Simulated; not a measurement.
# SiO2: why energy differences converge before total energies

All numbers below come from an electronic-structure code, DFT PBE, scalar-relativistic, plane waves, PAW.

```
CELL_PARAMETERS angstrom
4.25738 -2.45850 0.00000
4.25738 2.45850 0.00000
0.00000 0.00000 5.40700
ATOMIC_POSITIONS crystal
Si 0.47010 0.00000 0.16670
Si 0.52995 0.47005 0.50000
Si 0.00000 0.52990 0.83330
O 0.26710 0.58610 0.71470
O 0.85360 0.41370 0.61930
O 0.58630 0.14640 0.38070
O 0.14600 0.26790 0.04930
O 0.41390 0.73290 0.28530
O 0.73210 0.85400 0.95070
```

The Γ-centred k-mesh is 6×6×4 and the occupation rule is Gaussian smearing, 0.02 eV. The spin treatment is unpolarised.

A second cell has all atoms moved and the lattice slightly strained:

```yaml
crystal:
  lattice:
    - [4.36548, -2.43473, 0.03293]
    - [4.35828, 2.42226, -0.00200]
    - [0.01964, -0.03841, 5.38339]
  atoms:
    - { symbol: Si, position: [0.47012, 0.99755, 0.14158] }
    - { symbol: Si, position: [0.52524, 0.48800, 0.49795] }
    - { symbol: Si, position: [0.99442, 0.55095, 0.82961] }
    - { symbol: O, position: [0.26099, 0.57992, 0.69703] }
    - { symbol: O, position: [0.86739, 0.42821, 0.60232] }
    - { symbol: O, position: [0.58759, 0.14582, 0.38155] }
    - { symbol: O, position: [0.17905, 0.25764, 0.05599] }
    - { symbol: O, position: [0.40774, 0.75329, 0.28060] }
    - { symbol: O, position: [0.74042, 0.82923, 0.95010] }
```

It ran on a 6×6×4 mesh. Both were run at several values of the cutoff; energies per atom at zero smearing, errors against the largest value (600 eV), which isn't proved converged itself.

```csv
cutoff,"error, first cell (meV)","error, second cell (meV)"
200 eV,4580.07,4502.61
250 eV,1262.53,1254.75
300 eV,306.37,306.81
350 eV,63.18,62.60
420 eV,3.87,3.86
```

Problem. At the largest value the second cell lies 270.58 meV/atom above the first. What is the error of that difference at each value, and where does each quantity come within 1 meV/atom?

Solution. The error of the difference is the second cell's error less the first's:
```csv
cutoff,difference (meV),its error (meV)
200 eV,193.12,-77.46
250 eV,262.80,-7.78
300 eV,271.02,0.44
350 eV,270.00,-0.58
420 eV,270.57,-0.01
```

No value below the largest brings the first cell's total energy within 1 meV/atom, while the difference is there from 300 eV on. Most of the error cancels, by a factor of about 162 in the median. A missing short wave mostly misdescribes the region near each nucleus, which both cells share; what doesn't cancel comes largely from the change of volume and bonding.

The total-energy errors are positive and fall steadily, as expected when a variational basis is enlarged. The error of the difference has no such bound: it changes sign between 250 and 300 eV and again is slightly larger in magnitude at 350 eV than at 300 eV. The very small residual at 300 eV is therefore probably helped by a zero crossing, and 420 eV is the safer evidence of cancellation.

The demanding component is most likely oxygen, whose 2p shell has no inner p shell beneath it and is therefore compact, whereas the Si 3s and 3p valence states are smoother. Both cells contain the same atoms in a similar Si–O network, so this cost nearly drops out. The energy gap itself reflects the distortion of stiff, polar covalent Si–O bonds and of the angles between them.

The same cutoff can't be assumed adequate for stresses, where the change of the plane-wave basis with cell shape and volume enters directly.

Timing: 12 timed runs behind this (PBE single point; inputs of 9 atoms) took 6 to 33 s of wall time each (median 14 s), on 2 threads of Intel Xeon at 2.5 GHz (Skylake/Cascade Lake). Launch command: `dft run input.yaml --threads 2 --pin off --max-ram 5120MiB --backend cpu --events-out ev --progress --plain --runs-dir out`. The hosts were shared with other jobs. The program was a development build.
